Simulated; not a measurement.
## Be12Co: field gradients at two levels of theory

Cell: a Materials Project structure (computed, not necessarily an observed phase), atoms as given.

Space group I4/mmm (No. 139); a = 7.1574, c = 4.0820 Å.

| site | Wyckoff | site symmetry | x | y | z |
| --- | --- | --- | --- | --- | --- |
| Be1 | 8f | ..2/m | 0.2500 | 0.2500 | 0.7500 |
| Be5 | 8i | m2m. | 0.0000 | 0.3455 | 0.0000 |
| Be9 | 8j | m2m. | 0.5000 | 0.2872 | 0.0000 |
| Co | 2a | 4/mmm | 0.0000 | 0.0000 | 0.0000 |

One atom of each set is listed; the run and its k-mesh use a cell of 13 atoms with edges of 5.46, 5.46, 5.46 Å.

First run. Computed with an electronic-structure code: DFT, PBE, plane waves and PAW, scalar-relativistic, collinear spin, 420 eV cutoff, Γ-centred 9×9×9 k-points, Fermi–Dirac smearing 0.05 eV. Start moments as typed (μB): 2 on each Co, none on the rest.

```csv
site,V_zz (10²¹ V/m²),η
Be1,0.30,0.55
Be5,-0.16,0.73
Be9,0.27,0.90
Co,0.13,0.00
```

Second run. The same atoms and settings, except that the functional is r2SCAN and the cutoff is 500 eV.

**Question.** Given the first result, estimate the second.

**Answer.** 

| site | V_zz | η | change of V_zz |
| --- | --- | --- | --- |
| Be1 | 0.28 | 0.58 | -0.02 |
| Be5 | -0.16 | 0.66 | 0.00 |
| Be9 | 0.25 | 0.89 | -0.02 |
| Co | 0.41 | 0.00 | +0.28 |

The largest change of V_zz is on Co, from 0.13 to 0.41.

The run finds no gap above 0.1 eV (a metal, or nearly one), so the gradients can move by 10 % or more with the k-mesh. With these PAW files V_zz is typically within 2 to 3 % of all-electron values, but misses above 10 % occur on Co. The start moments die out, and the run ends without spin.
For the second run: The program didn't check the stability of this electronic state in full, so a lower one may lie near.

Cost: of two timed runs behind this (inputs of 13 atoms), the shorter took 64 s of wall time and the longer 3.3 min, on one thread of Intel Xeon Platinum 8259CL (Skylake/Cascade Lake). Launch command: `dft run input.yaml --threads 1 --pin off --max-ram 2560MiB --backend cpu --events-out ev --progress --plain --runs-dir out`. The hosts were shared, so the times are rough. The program was a development build.
